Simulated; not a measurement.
Level of theory: DFT PBE, scalar-relativistic, plane waves, PAW, and for the lanthanide a 4f-in-core norm-conserving potential. All cells share a 660 eV cutoff and Γ-centred k meshes spaced about 0.3 Å⁻¹ or finer (0.25 for metals, 2π included). No spin polarisation.

Relaxed structures of NdAs, with energies over the first row. Coordination counts As atoms around Nd (those within 1.25 times the shortest such distance or 1.15 times the sum of covalent radii, 1.27 where that leaves under three; a plus sign parts nearer from farther groups).

```
#  form         sites  V (Å³/atom)  coordination  ΔE (meV/atom)
1  Cmcm  Nd 4c; As 4c         26.3        Nd 5+2              0
2  Cmmm  Nd 2d; As 2b         25.7        Nd 4+4            185
```

A further structure, relaxed alike:

```cif
data_structure
_symmetry_space_group_name_H-M 'P 1'
_symmetry_Int_Tables_number 1
_cell_length_a 4.2627
_cell_length_b 4.2627
_cell_length_c 4.2627
_cell_angle_alpha 60.000
_cell_angle_beta 60.000
_cell_angle_gamma 60.000
_cell_volume 54.77
loop_
_atom_site_label
_atom_site_type_symbol
_atom_site_fract_x
_atom_site_fract_y
_atom_site_fract_z
_atom_site_occupancy
Nd1 Nd 0.00000 0.00000 0.00000 1
As1 As 0.50000 0.50000 0.50000 1
```

Question: Where does it fall in the ranking, and at what energy?

Answer: It is the lowest, 203 meV/atom below row 1, with space group Fm-3m (No. 225) and 27.4 Å³/atom; it is of the rock salt type. Counting As atoms around Nd, this cell has Nd 6 and row 1 has Nd 5+2. Nd has 6 As at 3.01 Å; As is surrounded by 6 Nd at 3.01 Å.

With atoms moved at random, the further cell came back. Row 1 and row 2 had no clear such test and can be saddle points. The further cell has the structure into which a cell as deposited in COD relaxes. Some types were kept out of the candidates beforehand, so the set may lack a known form.

The lanthanide is trivalent by construction, without f bands, f moments or other valences.

Wall time of the runs, where recorded: PBE cell relaxation (5 runs, 2 to 4 atoms), 36 s to 3.8 min each on one thread; PBE phonon run, 49 s on 3 threads. They ran on Arm Neoverse V2. Launch command of the longest: `dft run input.yaml --threads 1 --pin off --max-ram 2816MiB --backend cpu --events-out ev --progress --plain --runs-dir out`. This isn't a like-for-like benchmark. The hosts were shared with other jobs. The program was a development build.
